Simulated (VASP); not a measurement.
# On-the-fly training of a machine-learned force field for 8 compounds in the zincblende structure

PBE, machine-learned force field (on-the-fly training), VASP 6.6.1. Ensemble of the training: NVT, Langevin, temperature ramp. Cutoff, mesh and other numerical settings are chosen for each system.

| System | Temperature the field is meant for (K) | k mesh | TEBEG | TEEND | MD steps with a DFT calculation | Force error on the training data while learning (meV/Å) | Energy error on the training data while learning (meV/atom) | Last threshold of the force error (eV/Å) |
|---|---|---|---|---|---|---|---|---|
| BeS | 300 | 2 × 2 × 2 | 150 | 390 | 116 | 42.5 | 0.579 | 0.0666 |
| HgS | 500 | 2 × 2 × 2 | 250 | 650 | 212 | 16.3 | 0.445 | 0.0152 |
| BAs | 300 | 2 × 2 × 2 | 150 | 390 | 40 | 11.7 | 0.120 | 0.0081 |
| AlAs | 700 | 2 × 2 × 2 | 350 | 910 | 142 | 57.1 | 1.408 | 0.1285 |
| GaAs | 700 | 2 × 2 × 2 | 350 | 910 | 143 | 14.3 | 0.219 | 0.0102 |
| GaSb | 300 | 2 × 2 × 1 | 150 | 390 | 122 | 147.5 | 4.166 | 0.1493 |
| BeTe | 300 | 2 × 2 × 2 | 150 | 390 | 98 | 7.3 | 0.085 | 0.0061 |
| MgTe | 500 | 2 × 2 × 1 | 250 | 650 | 50 | 31.8 | 1.281 | 0.0472 |

Over these 8 rows, last threshold of the force error rises as force error on the training data while learning rises (rank correlation 1.00).

Limits: These errors are on the data that the field was fitted to, not on fresh structures; noted for GaSb: the force error is 31 % of the forces' spread, so the field can't be used as it stands; a refit of the same data may do far better and has to be tested.

## Input for HgS

INCAR:
```
PREC = Normal ; ENCUT = 340
EDIFF = 1E-6 ; ISMEAR = 0
SIGMA = 0.05 ; ALGO = Normal
LREAL = Auto ; LASPH = True
NELM = 80 ; NELMIN = 4
LWAVE = False ; LCHARG = False
GGA = PE ; KPAR = 4
NCORE = 2 ; IBRION = 0
NSW = 3000 ; POTIM = 2
TEBEG = 250 ; TEEND = 650
ISYM = 0 ; MDALGO = 3
LANGEVIN_GAMMA = 10 10 ; ISIF = 2
RANDOM_SEED = 238049 0 0 ; ML_LMLFF = True
ML_MODE = train ; NWRITE = 0
ML_MCONF = 600 ; ML_MB = 1200
```

KPOINTS:
```
k-points
0
Monkhorst-Pack
  2 2 2
```

POSCAR:
```
HgS
1.0
    0.000000000000      5.851700000000      5.851700000000
    5.851700000000      0.000000000000      5.851700000000
    5.851700000000      5.851700000000      0.000000000000
Hg S
8 8
Direct
   -0.003951616757      0.001405058094     -0.009627606330
    0.004231117592     -0.003106250637      0.507417256718
    0.002648526424      0.505028686393     -0.010695217355
   -0.013305584349      0.500659734452      0.516102400069
    0.514155715783     -0.012075474754      0.002249968948
    0.502487547257     -0.014414604080      0.496654279636
    0.497067359395      0.495618731433     -0.002071093250
    0.493817716047      0.500138591440      0.505535436317
    0.368731022314      0.364422351529      0.389777841508
    0.370400452238      0.377824112676      0.869543522784
    0.381522327186      0.868089213997      0.368689820334
    0.369156677113      0.876781012819      0.870098481165
    0.874799575617      0.377505249297      0.361304885519
    0.890360837167      0.366986644651      0.871638712720
    0.880989177167      0.857714447821      0.371801077317
    0.864860100403      0.864751672707      0.885587277206
```

Commands:
```
cat potpaw_PBE.64/Hg/POTCAR potpaw_PBE.64/S/POTCAR > POTCAR
# POSCAR: the crystal's sites, moved at random by about 0.06 A along each axis
mpirun -np 8 vasp_std > vasp.out
cp ML_ABN ../ML_AB.train
```

Cost: 8 timed runs behind this (inputs of 16 to 32 atoms) took 4.2 min to 1.7 h of wall time each (median 12 min), on 4 to 8 MPI ranks of various AMD EPYC and Intel Xeon processors. The hosts were shared, so the times are rough.
